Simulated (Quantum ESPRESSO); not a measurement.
Here is a Quantum ESPRESSO 7.5 calculation.

The input pw.in:

```
&CONTROL
  calculation = 'scf'
  prefix = 'pwscf'
  outdir = './tmp'
  pseudo_dir = './pseudo'
  tprnfor = .true.
  tstress = .true.
  disk_io = 'low'
/
&SYSTEM
  ibrav = 0
  celldm(1) = 8
  nat = 5
  ntyp = 3
  ecutwfc = 65
  ecutrho = 780
  nbnd = 42
  input_dft = 'pbesol'
  occupations = 'smearing'
  smearing = 'fd'
  degauss = 0.00367493
  nspin = 2
  starting_magnetization(1) = 0.4118
  starting_magnetization(2) = 0.2667
  starting_magnetization(3) = 0
/
&ELECTRONS
  conv_thr = 1d-09
  electron_maxstep = 120
  mixing_beta = 0.3
/
ATOMIC_SPECIES
Eu   151.9640 Eu.paw.z_17.atompaw.wentzcovitch.v1.2.upf
Mn    54.9380 mn_pbe_v1.5.uspp.F.UPF
P     30.9738 P.pbe-n-rrkjus_psl.1.0.0.UPF
CELL_PARAMETERS alat
  0.9786419167906   0.0000000000000   0.0000000000000
 -0.4893209583953   0.8475287611539   0.0000000000000
  0.0000000000000   0.0000000000000   1.6615416950772
ATOMIC_POSITIONS crystal
Eu     0.0000000000    0.0000000000    0.0000000000
Mn     0.6666666667    0.3333333333    0.3800000000
Mn     0.3333333333    0.6666666667    0.6200000000
P      0.6666666667    0.3333333333    0.7400000000
P      0.3333333333    0.6666666667    0.2600000000
K_POINTS automatic
8 8 4 0 0 0
```

The input pp_density.in:

```
&INPUTPP
  prefix = 'pwscf'
  outdir = './tmp'
  filplot = 'density.dat'
  plot_num = 0
/
&PLOT
  nfile = 1
  filepp(1) = 'density.dat'
  iflag = 3
  output_format = 6
  fileout = 'density.cube'
/
```

pp_potential.in

```
&INPUTPP
  prefix = 'pwscf'
  outdir = './tmp'
  filplot = 'potential.dat'
  plot_num = 11
/
&PLOT
  nfile = 1
  filepp(1) = 'potential.dat'
  iflag = 3
  output_format = 6
  fileout = 'potential.cube'
/
```

Contents of pp_spin.in:

```
&INPUTPP
  prefix = 'pwscf'
  outdir = './tmp'
  filplot = 'spin.dat'
  plot_num = 6
/
&PLOT
  nfile = 1
  filepp(1) = 'spin.dat'
  iflag = 3
  output_format = 6
  fileout = 'spin.cube'
/
```

Potentials or basis: SSSP 1.3 efficiency PBE.

The run is started by

```console
$ OMP_NUM_THREADS=1 mpirun -n 2 pw.x -nk 2 -in pw.in > pw.out
$ OMP_NUM_THREADS=1 mpirun -n 1 pp.x -in pp_density.in > pp_density.out
$ OMP_NUM_THREADS=1 mpirun -n 1 pp.x -in pp_potential.in > pp_potential.out
$ OMP_NUM_THREADS=1 mpirun -n 1 pp.x -in pp_spin.in > pp_spin.out
```

Problem. What does it give for the absolute moment?

Solution. 14.35 μB per cell.

Problem. What does it give for the net moment?

Solution. 13.86 μB per cell.

Forces in eV/Å, atoms in the order of the input:
```
Eu   0.000  0.000  0.000
Mn   0.000  0.000  0.161
Mn   0.000  0.000 -0.161
P    0.000  0.000 -0.923
P    0.000  0.000  0.923
```

Caveat: the potentials were made for another functional, which shifts forces and pressure; spin-orbit coupling is left out, which moves the levels of the heavy elements; without U or exact exchange the f levels are misplaced, which can close gaps and shift moments and volumes; only a ferromagnetic start was run, and an antiferromagnetic order may lie lower in energy. The state reached can hang on the start; a lower one may exist.

**Experimental background.**

“Magnetic phase crossover in strongly correlated EuMn2P2”, 2022, arxiv:2209.01707 reports, for a bulk crystal of EuMn2P2: band gap 0.2 eV (from transport).

Against the measured gap of EuMn2P2, 0.2 eV (from transport; “Magnetic phase crossover in strongly correlated EuMn2P2”, 2022, arxiv:2209.01707), the calculated 0.00 eV is off by -0.20 eV. Spin-orbit coupling on Eu is left out. The value is that of PBEsol on a finite k mesh, which can miss the band edges, without temperature or zero-point motion. Semilocal functionals fall short of measured gaps as a rule. The run's magnetic order (collinear spin, ferromagnetic start) needn't be the measured crystal's.

Time and hardware: a run of the PBEsol single point behind this (5 atoms in its input) took 6.6 min on 2 MPI ranks of Intel Xeon 6975P-C (Granite Rapids). The host was shared with other jobs, which can slow a run.
